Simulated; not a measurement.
**A run on WO$_{3}$ that went wrong**

Intended: WO$_{3}$, PBE, plane waves and PAW. The input: Its settings were carried over from an input for a code that works in rydberg.

```yaml
crystal:
  lattice:
    - [5.3031, 0.0, 0.0]
    - [0.0, 5.3031, 0.0]
    - [0.0, 0.0, 3.9348]
  atoms:
    - { symbol: W, position: [0.5, 0.0, 0.9336] }
    - { symbol: W, position: [0.0, 0.5, 0.0664] }
    - { symbol: O, position: [0.25, 0.75, 0.0] }
    - { symbol: O, position: [0.75, 0.75, 0.0] }
    - { symbol: O, position: [0.75, 0.25, 0.0] }
    - { symbol: O, position: [0.25, 0.25, 0.0] }
    - { symbol: O, position: [0.5, 0.0, 0.494] }
    - { symbol: O, position: [0.0, 0.5, 0.506] }
basis:
  ecutwfc: 50
kpoints:
  mp_grid: { grid: [6, 6, 8] }
hamiltonian:
  xc: pbe
scf:
  occupations: { method: gaussian, width: 0.02 }
  max_iter: 52
output:
  forces: true
  stress: true
  eigenvalues: true
```

Command:

```bash
dft run input.yaml --threads 2 --pin off --max-ram 5120MiB --backend cpu --events-out ev --progress --plain --runs-dir out
```

Output, shortened (HF is the Harris–Foulkes energy, dr2 the density residual in eV):

```text
Warning: basis.ecutwfc = 50 eV is below the records' recommended 420 eV, and the density's cutoff is lower with it unless basis.ecutrho_ratio is high enough to keep the records' density cutoff: compare with a run at a higher cutoff
Pseudopotential: W, paw, valence charge 14, recommended cutoff 420 eV (normal)
Pseudopotential: O, paw, valence charge 6, recommended cutoff 420 eV (normal)
Crystal: 8 atoms, lattice volume = 110.658 Å³
Basis set: ecut = 50 eV, 89 PW (Γ), exchange–correlation on 30×30×20 points (8 copies of the dense FFT grid, shifted against one another)
Bands: 40, of which v1, the nominal top of the filled ones, is band 32 counted from 1 (31 counted from 0)
Symmetry: 16 space group operations
Space group: P4/nmm (ITA 129), of the structure as read, at distance tolerance 4.8e-5 Å
k-points: 50 of 288
Initial density: superposition of atomic densities, corrected by the library's trained network
SCF iter   1: HF=-23414.961389 eV  Δρ=8.44e-1  dr2=7.22e2
SCF iter   2: HF=-22947.235303 eV  Δρ=1.47e-1  dr2=3.91e1
SCF iter   3: HF=-22929.062887 eV  Δρ=3.32e-2  dr2=1.95e0
automatic band count: iteration 3 solves 39 bands in place of 40: the levels show a gap, and the empty bands left out lie too high to hold charge; the band table lists the bands solved (type scf.n_extra_bands for more)
SCF iter   4: HF=-22928.266181 eV  Δρ=7.76e-3  dr2=9.96e-2
automatic band count: iteration 4 solves 38 bands in place of 39: the levels show a gap, and the empty bands left out lie too high to hold charge; the band table lists the bands solved (type scf.n_extra_bands for more)
SCF iter   5: HF=-22928.216588 eV  Δρ=7.95e-4  dr2=1.17e-3
SCF iter   6: HF=-22928.216427 eV  Δρ=7.51e-5  dr2=9.81e-6
SCF iter   7: HF=-22928.117057 eV  Δρ=4.23e-5  dr2=2.51e-6
SCF iter   8: F=-22928.117057 eV  HF=-22928.117057 eV  Δρ=5.24e-6  dr2=3.30e-8
SCF 1 converged in 8 iterations: F = -22928.117057 eV  dr2 = 3.30e-8
SCF converged after 8 iterations
Free energy (F): -22928.117057 eV
E sigma→0 (E₀):  -22928.116998 eV
Entropy (-TS):   -0.000118 eV (-0.015 meV/atom)
Fermi energy:    18.278550 eV
--- Forces (eV/Å), atoms counted from 1 ---
  atom   1  W      0.00000000     0.00000000    57.99342562
  atom   2  W      0.00000000     0.00000000   -57.99342562
  atom   3  O     -0.00000000     0.00000000     0.00000000
  atom   4  O      0.00000000    -0.00000000     0.00000000
  atom   5  O      0.00000000     0.00000000     0.00000000
  atom   6  O      0.00000000    -0.00000000     0.00000000
  atom   7  O      0.00000000     0.00000000   -79.74776985
  atom   8  O      0.00000000     0.00000000    79.74776985
--- Stress (GPa, compression-positive) ---
    -1194.949111       0.000000       0.000000
        0.000000   -1194.949111       0.000000
        0.000000       0.000000   -1166.070934
  P = ⅓ Tr σ = -1185.3231 GPa (-11853.231 kbar)
```

**Question.** The run finished without an error. What is wrong all the same?

**Answer.** The fault is a cutoff meant in rydberg typed as eV. A bare number is read in eV; 1 Ry is 13.606 eV. The cure is a cutoff in eV, here the recommended one.

Mended input, as a difference (which also takes the iteration limit of the reference run):

```diff
 basis:
-  ecutwfc: 50
+  ecutwfc: 420
 scf:
-  max_iter: 52
```

With the mended input the run converges and gives a largest force of 1.060 eV/Å, a gap on the mesh of 0.65 eV. The faulty run's energy lay 156 eV per atom higher.

The mended run took 16 s on 2 threads of Intel(R) Xeon(R) Processor @ 2.50GHz (Skylake/Cascade Lake), on a shared host, peak memory 0.49 GiB.

This form isn't the usual stable structure of the compound.